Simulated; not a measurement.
BiO: relaxation of cell and atoms with PBE

The system is BiO.

```xyz
2
Lattice="1.9999 1.1546 3.1223 -1.9999 1.1546 3.1223 0.0000 -2.3093 3.1223" Properties=species:S:1:pos:R:3 pbc="T T T"
Bi    0.0000    0.0000    0.0681
O     0.0000    0.0000    2.5078
```

The cell comes from a database or a generator and needn't be the stable form of this composition.

* Program: an electronic-structure code
* Task: relaxation of cell and atoms
* Functional: PBE
* Potentials or basis: built-in PAW
* Cutoff: 420 eV (not typed: the program's choice for these potentials)
* k mesh: 8 × 8 × 8
* Occupations: fermi-dirac, width 0.05 eV
* Spin: no spin polarisation
* Target pressure: 2 GPa
* Target pressure (GPa): 2

```yaml
Relaxed_volume: 21.20 Å³/atom
Relaxed_cell: a = 3.842 Å, b = 3.842 Å, c = 3.842 Å, α = 62.56°, β = 62.56°, γ = 62.56°
Space_group_after_relaxing_to_0.05_Å: R3m (No. 160)
Energy_change_on_relaxing_the_enthalpy_is_what_falls: +3.3 meV/atom
Ionic_steps: 8
Pressure_after_relaxing: 2.0 GPa
Band_gap_on_the_k_mesh: none (metal or under the smearing width)
```

Forces on the atoms (eV/Å):
```
Bi   0.000  0.000 -0.002
O    0.000  0.000  0.002
```

Step by step:
```csv
step,energy change (eV),largest force (eV/Å),volume (Å³)
1,0.0000,0.0138,43.26
2,0.0146,0.0088,41.79
3,0.0043,0.0019,42.48
4,0.0045,0.0010,42.46
5,0.0048,0.0012,42.42
6,0.0062,0.0013,42.42
7,0.0065,0.0021,42.39
8,0.0066,0.0021,42.39
```

Final structure:
```yaml
crystal:
  lattice:
    - [1.99486, 1.15173, 3.07525]
    - [-1.99486, 1.15173, 3.07525]
    - [0.00000, -2.30347, 3.07525]
  atoms:
    - { symbol: Bi, position: [0.00638, 0.00638, 0.00638] }
    - { symbol: O, position: [0.26862, 0.26862, 0.26862] }
```

Levels at points of the mesh, in eV from the Fermi level:
```tsv
k point	band 7	band 8	band 9	band 10	band 11	band 12	band 13	band 14
(0.00, 0.00, 0.00)	-10.35	-4.47	-4.47	-4.18	2.12	2.12	2.56	5.46
(0.00, 0.00, -0.50)	-11.56	-4.99	-4.74	-4.62	0.15	2.59	2.91	6.66
(0.00, -0.50, -0.50)	-11.57	-5.89	-5.54	-2.82	-1.97	3.21	3.24	4.60
(-0.50, -0.50, -0.50)	-11.09	-5.29	-5.02	-5.02	0.44	2.26	2.26	6.28
```

Wall time 17 s on 2 threads of Arm Neoverse V2, on a shared host, peak memory 0.36 GiB.

Caveat: the plane-wave basis is chosen anew once the cell has moved, so the energies of steps on either side of that aren't comparable; spin-orbit coupling is left out, which moves the levels of the heavy elements; an odd number of electrons without spin polarisation forces a metal; a magnetic or distorted state may lie lower.
